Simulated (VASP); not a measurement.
The system is TePd.

```
Te Pd
1.0
     4.15210    0.00000    0.00000
    -2.07605    3.59582    0.00000
     0.00000    0.00000    5.67190
Te Pd
2 2
Direct
  0.66667 0.33333 0.75000
  0.33333 0.66667 0.25000
  0.00000 0.00000 0.50000
  0.00000 0.00000 0.00000
```

| Quantity | Value |
| --- | --- |
| Program | VASP 6.6.1 |
| Task | single point |
| Functional | PBE |
| Potentials or basis | VASP PAW PBE potentials, release 64 (Te, Pd) |
| Cutoff | 520 eV |
| k mesh | 7 × 7 × 5 |
| Occupations | fermi-dirac, width 0.05 eV |
| Spin | no spin polarisation |

On this cell: pressure 4.5 GPa; largest force under 0.003 eV/Å; band gap on the k mesh none (metal or under the smearing width).

The same run follows on a disturbed copy (atoms moved at random, drawn with an rms of 0.05 Å):

```
CELL_PARAMETERS angstrom
4.15210 0.00000 0.00000
-2.07605 3.59582 0.00000
0.00000 0.00000 5.67190
ATOMIC_POSITIONS crystal
Te 0.66944 0.33727 0.74893
Te 0.33547 0.66746 0.24351
Pd 0.01528 0.01172 0.50876
Pd 0.98641 0.00465 0.00052
```

Question: What changes?

Answer: The energy (extrapolated to zero smearing) moves by +6.8 meV/atom; pressure 4.7 GPa; largest force 0.465 eV/Å; band gap on the k mesh none (metal or under the smearing width).

Forces in eV/Å, atoms in the order of the input:
```
Te  -0.040  0.083  0.035
Te  -0.134  0.084  0.260
Pd  -0.062 -0.113 -0.447
Pd   0.236 -0.054  0.152
```

Stress tensor (GPa, compression positive):
```
 4.96  0.20  0.01
 0.20  4.82 -0.01
 0.01 -0.01  4.41
```

Run times: of two timed runs behind this (PBE single point; inputs of 4 atoms), the shorter took 35 s of wall time and the longer 2.8 min, on one MPI rank of Intel Xeon Platinum 8488C (Sapphire Rapids). Launch command: `mpirun -np 1 vasp_std > vasp.out`. The hosts were shared with other jobs.
